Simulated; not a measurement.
Migration of Ag in Si

The calculation used an electronic-structure code, DFT PBE, scalar-relativistic, plane waves, PAW. Settings: 420 eV cutoff, 2×2×2 k-mesh, shifted by half a step, Gaussian smearing of 0.02 eV, no spin polarisation.

Host crystal, relaxed:

```
CELL_PARAMETERS angstrom
3.85128 0.00000 0.00000
-1.92564 3.33531 0.00000
0.00000 0.00000 6.36502
ATOMIC_POSITIONS crystal
Si 0.33333 0.66667 0.06293
Si 0.66667 0.33333 0.56293
Si 0.33333 0.66667 0.43707
Si 0.66667 0.33333 0.93707
```

In a supercell of 32 host sites with charge +1, interstitial Ag hops to an equivalent place, moving 3.18 Å between the relaxed ends. Climbing-image nudged elastic band at fixed cell with images 0 (start) to 6 (end), the path measured over all atoms, converged to 0.05 eV/Å; the order of the saddle wasn't checked, and the small cell leaves errors of about a tenth of an eV.

Supercell rows in host cell vectors: -1 1 1; 1 -1 1; 2 2 -1. Ag was set at (0.000, 0.000, 0.250) of the host cell.

At the relaxed start Ag has 2 Si at 2.60 Å, 4 Si at 2.61 Å.

(1) What barrier does the band give, and what surrounds the atom at the top?

Results:

(1) 0.55 eV at image 3, where Ag has 4 Si at 2.44 Å, 2 Si at 2.45 Å.

Cost: 1 run of about 6.7 core-minutes, on Intel Xeon Platinum 8581C (Emerald Rapids) (shared hosts).